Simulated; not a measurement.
# Ag (Fm-3m): further runs, part 2 of 2

Earlier steps stand in the parts before.

**6. Single point, r2SCAN, 16.03 Å³/atom (volume scaled by 0.94)**

Input file input.yaml:

```yaml
crystal:
  lattice:
    - [0.0, 2.0010495236, 2.0010495236]
    - [2.0010495236, 0.0, 2.0010495236]
    - [2.0010495236, 2.0010495236, 0.0]
  atoms:
    - { symbol: Ag, position: [0.0, 0.0, 0.0] }
hamiltonian:
  xc: r2scan
  pseudopotentials: { kind: paw }
kpoints:
  mp_grid: { grid: [11, 11, 11] }
scf:
  occupations: { method: fermi_dirac, width: 0.05 }
output:
  forces: true
  stress: true
  eigenvalues: true
  write_density: true
  write_potential: true
  elf: true
  volumetric_format: npy
```

Potentials or basis: built-in PAW.

On the command line:

```bash
$ dft run input.yaml --threads 2 --pin off --max-ram 5120MiB --backend cpu --events-out ev --progress --plain --runs-dir out
```

Log:

```text
Warning: RAYON_NUM_THREADS=2 ignored (pool sized by the plan → 2); use --threads N
Engine: dft, aarch64-unknown-linux-gnu
Pseudopotentials: kind: paw
Pseudopotential: Ag, paw, valence charge 19, recommended cutoff 500 eV (meta_gga), Ag.paw
Functional definition: r2SCAN
  parameter k0 = 0.174
  parameter k1 = 0.065
  parameter a1 = 4.9479
  exchange = r2scan_x(k0 = k0, k1 = k1, a1 = a1)
  correlation = r2scan_c
Crystal: 1 atoms, lattice volume = 16.025 Å³
Basis set: ecut = 500 eV, 411 PW (Γ), exchange–correlation on 96×96×96 points (64 copies of the dense FFT grid, shifted against one another)
Bands: 14, of which v1, the nominal top of the filled ones, is band 10 counted from 1 (9 counted from 0)
Symmetry: 48 space group operations
Space group: Fm-3m (ITA 225), of the structure as read, at distance tolerance 2.5e-5 Å
k-points: 56 of 1331
Non-local potential: Ag, projectors of the file, l = 0: 3, l = 1: 2, l = 2: 2, l = 3: 1
PAW form: soft (Blöchl's): semilocal exchange-correlation on the pseudo side does not see the compensation charge
PAW frozen core: Ag, regenerated for the run's functional (the file was generated under x = pbe(κ = 0.804, μ = 0.2195149727645171), c = pbe(β = 0.06672455060314922))
PAW one-centre angular grid: Ag, 590 points (default); XC on 160 Gauss nodes
Initial density: superposition of atomic densities (neutral atoms: chi_scale 0, normalization atom), corrected by the library's trained network
Initial wavefunctions: pseudopotential atomic-orbital guess
Functional: x = r2scan, c = r2scan; τ floored in thin density (d = 2e-4 eV/Å³)
SCF iter   1: F=—  HF=-7603.916362 eV  |F-HF|=—  |Δ(HF+E_count)|=         —  Δρ=1.05e-2  dr2=1.49e-2  dr2_τ=7.09e-4  ethr=1.77e-3  ⟨swp⟩=4.6  Hψ=4039  notcnv=0
preconditioner: auto → none  [insulator: Δε(μ)=0.161 eV  Ē_g=17.775 eV  σ=0.050 eV  W_gap=0.67  n_scr=8 (ndim 8)  ℏωp=30.8 eV  f_vac=0.000  D(μ)=0.23/eV (n_scr^D=0)  ε∞_Penn≈4.0]
SCF iter   2: F=—  HF=-7603.915057 eV  |F-HF|=—  |Δ(HF+E_count)|=   1.31e-3  Δρ=5.65e-3  dr2=1.70e-3  dr2_τ=5.21e-4  ethr=7.84e-5  ⟨swp⟩=2.2  Hψ=1643  notcnv=0  defer=14
SCF iter   3: F=—  HF=-7603.914849 eV  |F-HF|=—  |Δ(HF+E_count)|=   2.08e-4  Δρ=2.26e-3  dr2=3.86e-4  dr2_τ=2.02e-5  ethr=8.97e-6  ⟨swp⟩=2.5  Hψ=1241  notcnv=0  defer=14
SCF iter   4: F=—  HF=-7603.914795 eV  |F-HF|=—  |Δ(HF+E_count)|=   5.38e-5  Δρ=7.73e-4  dr2=3.97e-5  dr2_τ=4.90e-6  ethr=2.03e-6  ⟨swp⟩=1.0  Hψ=770  notcnv=0  defer=14
SCF iter   5: F=—  HF=-7603.914796 eV  |F-HF|=—  |Δ(HF+E_count)|=   1.70e-6  Δρ=1.44e-4  dr2=1.22e-6  dr2_τ=1.90e-7  ethr=2.09e-7  ⟨swp⟩=1.1  Hψ=812  notcnv=0  defer=14
SCF iter   6: F=-7603.914797 eV  HF=-7603.914797 eV  |F-HF|=7.74e-8  |Δ(HF+E_count)|=   2.96e-7  Δρ=1.90e-5  dr2=2.58e-8  dr2_τ=4.34e-9  ethr=5.26e-10  ⟨swp⟩=6.0  Hψ=4428  notcnv=0
SCF 1 converged in 6 iterations: F = -7603.914797 eV  dr2 = 2.58e-8
SCF converged after 6 iterations
Free energy (F): -7603.914797 eV
Harris-Foulkes:  -7603.914797 eV  (|F-HF|=7.74e-8)
Internal energy: -7603.912774 eV  (E = F + TS)
E sigma→0 (E₀):  -7603.913785 eV
Entropy (-TS):   -0.002023 eV (-2.023 meV/atom)
Fermi energy:    19.066415 eV
--- Per-component energies (eV) ---
  E_band       = -230.598582
  E_kinetic    = 529.138141
  E_local      = -2100.336626  (includes V_loc(G=0)·N_el)
  E_nonlocal   = 80.923599
  E_hartree    = 965.720949
  E_xc         = -179.127654
  E_vxc        = -263.898681  (∫ρ·V_xc dr)
  E_paw        = -3922.114443  (= ΣΔE_a)
  E_vpaw       = -426.836748  (= ΣTr[D̂ρ^β])
  E_aug_tail   = 0.000064  (compensation charges beyond the density's cutoff)
  E_vtau       = 18.965775  (kinetic-family band-sum trace: ∫τ·v_τ [+ j·A + Jᵃ·Aᵃ] dr)
  E_ewald      = -2977.607493
  E_core_change = -0.509311  (= ΣΔE_core)
  E_smearing   = -0.002023  (= −TS)
  E_closure    = 0.000000  (closes the sum)
  Σ components = -7603.914797   (vs F -7603.914797, Δ=0.00e0)
--- Forces (eV/Å), atoms counted from 1 ---
  atom   1  Ag    -0.00000000     0.00000000    -0.00000000
  max |Σ_I F_I| component: 8.22e-32 eV/Å
--- Stress (GPa, compression-positive) ---
        9.309489       0.000000       0.000000
       -0.000000       9.309489       0.000000
       -0.000000      -0.000000       9.309489
  P = ⅓ Tr σ = 9.3095 GPa (93.095 kbar)
--- Band table (eV; the first three rows and the last of 56) ---
  k-point 0: bands = ["-76.0605", "-38.5610", "-38.5610", "-38.5610", "10.3687", "13.4028", "13.4028", "13.4028", "14.5667", "14.5667", "35.2944", "39.4426", "39.4426", "39.4426"]
  k-point 1: bands = ["-76.0586", "-38.5784", "-38.5636", "-38.5636", "10.6466", "13.3402", "13.4801", "13.4801", "14.5388", "14.5388", "35.3556", "37.6265", "39.6195", "39.6195"]
  k-point 2: bands = ["-76.0534", "-38.6249", "-38.5705", "-38.5705", "11.3503", "13.3155", "13.6174", "13.6174", "14.5492", "14.5492", "33.5130", "36.3321", "39.9665", "39.9665"]
  k-point 55: bands = ["-76.0283", "-38.7125", "-38.7008", "-38.6405", "12.3987", "12.8718", "13.3471", "14.5886", "15.6485", "24.6661", "24.8258", "26.8635", "28.7841", "41.2182"]
```

rho_z.tsv:

```text
# z_ang	rho[e/angstrom^3]
# format = dft-planar-average/11
# lattice	0.000000000	2.001049524	2.001049524
# lattice	2.001049524	0.000000000	2.001049524
# lattice	2.001049524	2.001049524	0.000000000
# sites	1
# site	47	0.000000000	0.000000000	0.000000000
0.000000	2.738294e0
0.117913	2.652140e0
0.235826	2.409943e0
0.353739	2.055611e0
0.471652	1.647798e0
0.589565	1.244943e0
[... 16 lines left out ...]
2.594085	2.409943e0
2.711998	2.652140e0
```

v_z.tsv:

```text
# z_ang	v_es[eV]	v_tot[eV]
# format = dft-planar-average/11
# xc	r2scan
# density_cutoff_ev	2000
# datasets	Ag=:simpson_from_first_knot:soft:shift=0
# lattice	0.000000000	2.001049524	2.001049524
# lattice	2.001049524	0.000000000	2.001049524
# lattice	2.001049524	2.001049524	0.000000000
# sites	1
# site	47	0.000000000	0.000000000	0.000000000
0.000000	5.436996e0	-1.120018e1
0.117913	5.638666e0	-1.089564e1
0.235826	6.236555e0	-9.975708e0
0.353739	7.206951e0	-8.479744e0
0.471652	8.506302e0	-6.489622e0
0.589565	1.006658e1	-4.074074e0
[... 16 lines left out ...]
2.594085	6.236555e0	-9.975708e0
2.711998	5.638666e0	-1.089564e1
```

Wall time 1.5 s (2 threads of Arm Neoverse V1, shared host); peak memory 0.33 GiB.

What came out:

```
Free energy            : -7603.9148 eV
Pressure               : 9.3 GPa
Band gap on the k mesh : none (metal or under the smearing width)
```

Caveat: the PAW data sets come from PBE, with cores solved anew for the run's functional, which leaves a small shift of forces and pressure.

**7. Single point, r2SCAN, 16.37 Å³/atom (volume scaled by 0.96)**

Input file input.yaml:

```yaml
crystal:
  lattice:
    - [0.0, 2.0151418859, 2.0151418859]
    - [2.0151418859, 0.0, 2.0151418859]
    - [2.0151418859, 2.0151418859, 0.0]
  atoms:
    - { symbol: Ag, position: [0.0, 0.0, 0.0] }
hamiltonian:
  xc: r2scan
  pseudopotentials: { kind: paw }
kpoints:
  mp_grid: { grid: [11, 11, 11] }
scf:
  occupations: { method: fermi_dirac, width: 0.05 }
output:
  forces: true
  stress: true
  eigenvalues: true
```

On the command line:

```bash
$ dft run input.yaml --threads 2 --pin off --max-ram 5120MiB --backend cpu --events-out ev --progress --plain --runs-dir out
```

It took 1.3 s on 2 threads of Arm Neoverse V1, shared host; peak memory 0.32 GiB.

It converged, with:

* Free energy: -7603.9312 eV
* Pressure: 6.2 GPa
* Band gap on the k mesh: none (metal or under the smearing width)

Caveat: the PAW data sets come from PBE, with cores solved anew for the run's functional, which leaves a small shift of forces and pressure.

**8. Single point, r2SCAN, 16.71 Å³/atom (volume scaled by 0.98)**

Edit input.yaml of step 7 so:

```diff
@@ -2,5 +2,5 @@
   lattice:
-    - [0.0, 2.0151418859, 2.0151418859]
-    - [2.0151418859, 0.0, 2.0151418859]
-    - [2.0151418859, 2.0151418859, 0.0]
+    - [0.0, 2.0290398554, 2.0290398554]
+    - [2.0290398554, 0.0, 2.0290398554]
+    - [2.0290398554, 2.0290398554, 0.0]
   atoms:
```

On the command line:

```bash
$ dft run input.yaml --threads 2 --pin off --max-ram 5120MiB --backend cpu --events-out ev --progress --plain --runs-dir out
```

Wall time 1.2 s (2 threads of Arm Neoverse V1, shared host); peak memory 0.32 GiB.

Results (log left out):

```yaml
Free_energy: -7603.9416 eV
Pressure: 3.5 GPa
Band_gap_on_the_k_mesh: none (metal or under the smearing width)
```

Caveat: the PAW data sets come from PBE, with cores solved anew for the run's functional, which leaves a small shift of forces and pressure.

**9. Single point, r2SCAN, 17.05 Å³/atom**

Edit input.yaml of step 8 so:

```diff
@@ -2,5 +2,5 @@
   lattice:
-    - [0.0, 2.0290398554, 2.0290398554]
-    - [2.0290398554, 0.0, 2.0290398554]
-    - [2.0290398554, 2.0290398554, 0.0]
+    - [0.0, 2.04275, 2.04275]
+    - [2.04275, 0.0, 2.04275]
+    - [2.04275, 2.04275, 0.0]
   atoms:
```

Potentials or basis: built-in PAW.

On the command line:

```bash
$ dft run input.yaml --threads 2 --pin off --max-ram 5120MiB --backend cpu --events-out ev --progress --plain --runs-dir out
```

It took 1.3 s on 2 threads of Arm Neoverse V1, shared host; peak memory 0.32 GiB.

The run converged. Its results:

```
Free energy            : -7603.9466 eV
Pressure               : 1.2 GPa
Band gap on the k mesh : none (metal or under the smearing width)
```

Caveat: the PAW data sets come from PBE, with cores solved anew for the run's functional, which leaves a small shift of forces and pressure.

**10. Single point, r2SCAN, 17.39 Å³/atom (volume scaled by 1.02)**

Edit input.yaml of step 9 so:

```diff
@@ -2,5 +2,5 @@
   lattice:
-    - [0.0, 2.04275, 2.04275]
-    - [2.04275, 0.0, 2.04275]
-    - [2.04275, 2.04275, 0.0]
+    - [0.0, 2.05627854, 2.05627854]
+    - [2.05627854, 0.0, 2.05627854]
+    - [2.05627854, 2.05627854, 0.0]
   atoms:
@@ -18 +18,5 @@
   eigenvalues: true
+  write_density: true
+  write_potential: true
+  elf: true
+  volumetric_format: npy
```

On the command line:

```bash
$ dft run input.yaml --threads 2 --pin off --max-ram 5120MiB --backend cpu --events-out ev --progress --plain --runs-dir out
```

It took 1.5 s on 2 threads of Arm Neoverse V1, shared host; peak memory 0.33 GiB.

Results (log left out):

* Free energy: -7603.9470 eV
* Pressure: -0.8 GPa
* Band gap on the k mesh: none (metal or under the smearing width)

Caveat: the PAW data sets come from PBE, with cores solved anew for the run's functional, which leaves a small shift of forces and pressure.

**11. Single point, r2SCAN, 17.73 Å³/atom (volume scaled by 1.04)**

Input file input.yaml:

```yaml
crystal:
  lattice:
    - [0.0, 2.0696313722, 2.0696313722]
    - [2.0696313722, 0.0, 2.0696313722]
    - [2.0696313722, 2.0696313722, 0.0]
  atoms:
    - { symbol: Ag, position: [0.0, 0.0, 0.0] }
hamiltonian:
  xc: r2scan
  pseudopotentials: { kind: paw }
kpoints:
  mp_grid: { grid: [11, 11, 11] }
scf:
  occupations: { method: fermi_dirac, width: 0.05 }
output:
  forces: true
  stress: true
  eigenvalues: true
```

On the command line:

```bash
$ dft run input.yaml --threads 2 --pin off --max-ram 5120MiB --backend cpu --events-out ev --progress --plain --runs-dir out
```

Wall time 1.2 s (2 threads of Arm Neoverse V1, shared host); peak memory 0.32 GiB.

Results (log left out):

* Free energy: -7603.9433 eV
* Pressure: -2.6 GPa
* Band gap on the k mesh: none (metal or under the smearing width)

Caveat: the PAW data sets come from PBE, with cores solved anew for the run's functional, which leaves a small shift of forces and pressure.

**12. Single point, r2SCAN, 18.07 Å³/atom (volume scaled by 1.06)**

Input file input.yaml:

```yaml
crystal:
  lattice:
    - [0.0, 2.082814093, 2.082814093]
    - [2.082814093, 0.0, 2.082814093]
    - [2.082814093, 2.082814093, 0.0]
  atoms:
    - { symbol: Ag, position: [0.0, 0.0, 0.0] }
hamiltonian:
  xc: r2scan
  pseudopotentials: { kind: paw }
kpoints:
  mp_grid: { grid: [11, 11, 11] }
scf:
  occupations: { method: fermi_dirac, width: 0.05 }
output:
  forces: true
  stress: true
  eigenvalues: true
  write_density: true
  write_potential: true
  elf: true
  volumetric_format: npy
```

Potentials or basis: built-in PAW.

On the command line:

```bash
$ dft run input.yaml --threads 2 --pin off --max-ram 5120MiB --backend cpu --events-out ev --progress --plain --runs-dir out
```

Run time: 1.6 s. Hardware: 2 threads of Arm Neoverse V1, shared host; peak memory 0.33 GiB.

It converged, with:

* Free energy: -7603.9362 eV
* Pressure: -4.1 GPa
* Band gap on the k mesh: none (metal or under the smearing width)

Caveat: the PAW data sets come from PBE, with cores solved anew for the run's functional, which leaves a small shift of forces and pressure.

**13. Equation of state, r2SCAN**

Potentials or basis: built-in PAW.

This step only gathers the single runs of the series.

What came out:

```yaml
Equilibrium_volume: 17.25 Å³/atom
Bulk_modulus: 101 GPa
Pressure_derivative_of_the_bulk_modulus: 6.2
```

Energy against volume, from the lowest point:
| volume (Å³/atom) | energy (meV/atom) |
| --- | --- |
| 16.025 | 32.16 |
| 16.366 | 15.71 |
| 16.707 | 5.38 |
| 17.048 | 0.38 |
| 17.389 | 0.00 |
| 17.730 | 3.62 |
| 18.071 | 10.75 |

Caveat: the PAW data sets were made with another functional, which shifts forces and pressure a little. Zero-point motion and thermal expansion aren't in these numbers.

**14. The runs side by side**

```tsv
task	level	spin	k mesh	cutoff (eV)	points for each segment of the path	q mesh	gap on the mesh (eV)	pressure (GPa)
band structure	PBE	off	11 × 11 × 11	420	14	-	none	4.4
phonons	PBE	off	10 × 10 × 10	420	8	2 × 2 × 2	none	-
band structure	PBEsol	SOC, no magnetisation	11 × 11 × 11	420	14	-	none	-3.0
band structure	BLYP	off	11 × 11 × 11	420	14	-	none	11.9
equation of state	r2SCAN	off	11 × 11 × 11	500	-	-	-	-
```

Alike in all rows: potentials or basis built-in PAW; cell as given; smearing fermi-dirac 0.05 eV.

Every run on the cell as given and a fine mesh finds a metal. The pressure there spans -3.0 GPa (PBEsol) to 11.9 GPa (BLYP); a positive pressure means that this level wants a larger cell, a negative one a smaller.

Caveats: the PAW data sets come from PBE, with cores solved anew for the run's functional, which leaves a small shift of forces and pressure (some runs); the PAW data sets were made with another functional, which shifts forces and pressure a little (some runs).

Total energies depend on the potentials used, so only differences within one code and one set of settings carry meaning.
